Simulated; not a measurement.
Input, command and steps of a relaxation.

```yaml
crystal:
  lattice:
    - [3.0474101271, 0.0, 0.0]
    - [-1.5237050635, 2.6391345859, 0.0]
    - [0.0, 0.0, 3.2549589201]
  atoms:
    - { symbol: Nb, position: [0.0, 0.0, 0.0] }
    - { symbol: B, position: [0.3333333333, 0.6666666667, 0.5] }
    - { symbol: B, position: [0.6666666667, 0.3333333333, 0.5] }
basis:
  ecutwfc: 420
kpoints:
  mp_grid: { grid: [15, 15, 12] }
hamiltonian:
  xc: pbe
scf:
  occupations: { method: gaussian, width: 0.1 }
output:
  forces: true
  stress: true
  eigenvalues: true
relax:
  adjacent_minimum: "off"
  f_tol: 0.01
  max_steps: 30
  cell: { stress_tol: 0.1, fix: [volume] }
```

```bash
dft run input.yaml --threads 1 --pin off --max-ram 2560MiB --backend cpu --events-out ev --progress --plain --runs-dir out
```

The calculation used DFT PBE, scalar-relativistic, plane waves, PAW.

The volume is held at 0.94 times that of the relaxed cell.

Of 3 frames 3 are shown, positions in Å and forces in eV/Å; the SCF threshold varies from step to step. Steps run on the plane waves of an earlier cell, with a Pulay correction in the pressure. The basis is chosen afresh for the last frame, the zero of the energies, and at times for earlier ones too; energy and pressure step there, also at an unchanged geometry.

```xyz
3
Lattice="3.0474 0.0000 0.0000 -1.5237 2.6391 0.0000 0.0000 0.0000 3.2550" Properties=species:S:1:pos:R:3:forces:R:3 pbc="T T T" step=1 free_energy_over_end_meV_per_atom=0.04 pressure_GPa=20.09
Nb    0.0000    0.0000    0.0000    0.0000    0.0000    0.0000
B     0.0000    1.7594    1.6275    0.0000    0.0000    0.0000
B     1.5237    0.8797    1.6275    0.0000    0.0000    0.0000
3
Lattice="3.0499 0.0000 0.0000 -1.5249 2.6413 0.0000 0.0000 0.0000 3.2497" Properties=species:S:1:pos:R:3:forces:R:3 pbc="T T T" step=2 free_energy_over_end_meV_per_atom=0.00 pressure_GPa=20.05
Nb    0.0000    0.0000    0.0000    0.0000    0.0000    0.0000
B     0.0000    1.7608    1.6249    0.0000    0.0000    0.0000
B     1.5249    0.8804    1.6249    0.0000    0.0000    0.0000
3
Lattice="3.0499 0.0000 0.0000 -1.5249 2.6413 0.0000 0.0000 0.0000 3.2497" Properties=species:S:1:pos:R:3:forces:R:3 pbc="T T T" step=3 free_energy_over_end_meV_per_atom=0.00 pressure_GPa=20.05
Nb    0.0000    0.0000    0.0000    0.0000    0.0000    0.0000
B     0.0000    1.7608    1.6249    0.0000    0.0000    0.0000
B     1.5249    0.8804    1.6249    0.0000    0.0000    0.0000
```

Time: 7.3 s on 1 thread of Intel(R) Xeon(R) 6975P-C (Granite Rapids), on a shared host, peak memory 0.43 GiB.